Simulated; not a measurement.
Crystal: FeSb.

```
Sb Fe
1.0
     4.06000    0.00000    0.00000
    -2.03000    3.51606    0.00000
     0.00000    0.00000    5.13000
Sb Fe
2 2
Cartesian
  2.0300 1.1720 3.8475
  0.0000 2.3440 1.2825
  0.0000 0.0000 2.5650
  0.0000 0.0000 0.0000
```

* Program: an electronic-structure code
* Task: relaxation of cell and atoms
* Functional: BLYP
* Potentials or basis: built-in PAW
* Cutoff: 420 eV (not typed: the program's choice for these potentials)
* k mesh: 8 × 8 × 5
* Occupations: fermi-dirac, width 0.05 eV
* Spin: collinear spin, ferromagnetic start
* Starting moments: [0.0, 0.0, 3.0, 3.0] μB

At the start: volume 18.31 Å³/atom.

Question: How do energy, volume and symmetry change on relaxing?

Answer: It ends after 5 steps and the volume is 18.97 Å³/atom (+3.6 %); space group P6_3/mmc (No. 194, to 0.05 Å); moment 3.22 μB per cell.

The path:
| step | energy change (eV) | largest force (eV/Å) | volume (Å³) |
| --- | --- | --- | --- |
| 1 | 0.0000 | 0.0000 | 73.23 |
| 2 | -0.0184 | 0.0000 | 75.25 |
| 3 | -0.0198 | 0.0000 | 75.91 |
| 4 | -0.0198 | 0.0000 | 75.86 |
| 5 | -0.0211 | 0.0000 | 75.86 |

Final structure:
```
CELL_PARAMETERS angstrom
4.13775 0.00000 0.00000
-2.06888 3.58340 0.00000
0.00000 0.00000 5.11638
ATOMIC_POSITIONS crystal
Sb 0.66667 0.33333 0.75000
Sb 0.33333 0.66667 0.25000
Fe 0.00000 0.00000 0.50000
Fe 0.00000 0.00000 0.00000
```

Caveat: the plane-wave basis is chosen anew once the cell has moved, so the energies of steps on either side of that aren't comparable; only a ferromagnetic start was run, and an antiferromagnetic order may lie lower in energy; the PAW data sets come from PBE, with cores solved anew for the run's functional, which leaves a small shift of forces and pressure.

The BLYP cell relaxation behind this (4 atoms in its input) took 20 s of wall time on 2 threads of Intel Xeon 6975P-C (Granite Rapids), with a peak memory of 0.55 GiB. Command: `dft run input.yaml --threads 2 --pin off --max-ram 5632MiB --backend cpu --events-out ev --progress --plain --runs-dir out`. The host was shared, and the program was a development build.
